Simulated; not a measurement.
# NaScO₂: computed DOS

```
Na Sc O
1.0
     1.58300    0.91395    5.42333
    -1.58300    0.91395    5.42333
     0.00000   -1.82789    5.42333
Na Sc O
1 1 2
Direct
  0.50000 0.50000 0.50000
  0.00000 0.00000 0.00000
  0.26200 0.26200 0.26200
  0.73800 0.73800 0.73800
```

The cell is COD entry 1537430, as deposited and not checked against the literature; nothing was relaxed.

Level of theory: DFT, PBE, all-electron LAPW, scalar-relativistic.

Sampling and basis: a Γ-centred 9×9×9 k mesh, Fermi–Dirac smearing of 0.01 eV, basis error target 1 meV/atom, no spin polarisation.

States per eV and cell, averaged over 0.6 eV, from -3.5 to 4.7 eV, with energies (bin centres) from the valence-band top; empty bins are left out. The partial columns, the largest 5 alone, are projections on Löwdin-orthogonalised atomic shells (those that the program's projection atoms carry: the occupied ones and, for some elements, an empty d or f shell; other empty shells have no column), summed over atoms of an element. Weights on diffuse s and p shells depend on that basis and aren't pure angular character.

| E (eV) | total | O 2p | Sc 3d | Sc 4s | Na 3s | O 2s |
| --- | --- | --- | --- | --- | --- | --- |
| -3.3 | 0.53 | 0.37 | 0.10 | 0.03 | 0.02 | 0.00 |
| -2.7 | 2.92 | 2.15 | 0.48 | 0.11 | 0.12 | 0.02 |
| -2.1 | 3.64 | 2.94 | 0.43 | 0.09 | 0.07 | 0.03 |
| -1.5 | 6.05 | 4.98 | 0.88 | 0.04 | 0.02 | 0.03 |
| -0.9 | 4.11 | 3.78 | 0.19 | 0.01 | 0.02 | 0.02 |
| -0.3 | 2.74 | 2.62 | 0.06 | 0.00 | 0.01 | 0.00 |
| 3.9 | 0.54 | 0.06 | 0.45 | 0.01 | 0.01 | 0.00 |
| 4.5 | 2.42 | 0.27 | 2.08 | 0.02 | 0.02 | 0.01 |

Q: Which of the resolved shells contributes most in the top eV of the valence band?

A: O 2p, with 94 % of all states there; Sc 3d follows with 3 %.

Q: Where is the centre of the filled Sc 3d states between -12 eV and the top of the filled states?

A: -1.92 eV from the valence-band top.

Run time: the run behind this (4 atoms in its input) took 70 s on one thread of Intel Xeon Platinum 8488C (Sapphire Rapids). The command was `dft run input.yaml --threads 1 --pin off --max-ram 3072MiB --backend cpu --events-out ev --progress --plain --runs-dir out`. The host was shared, and the program was a development build.
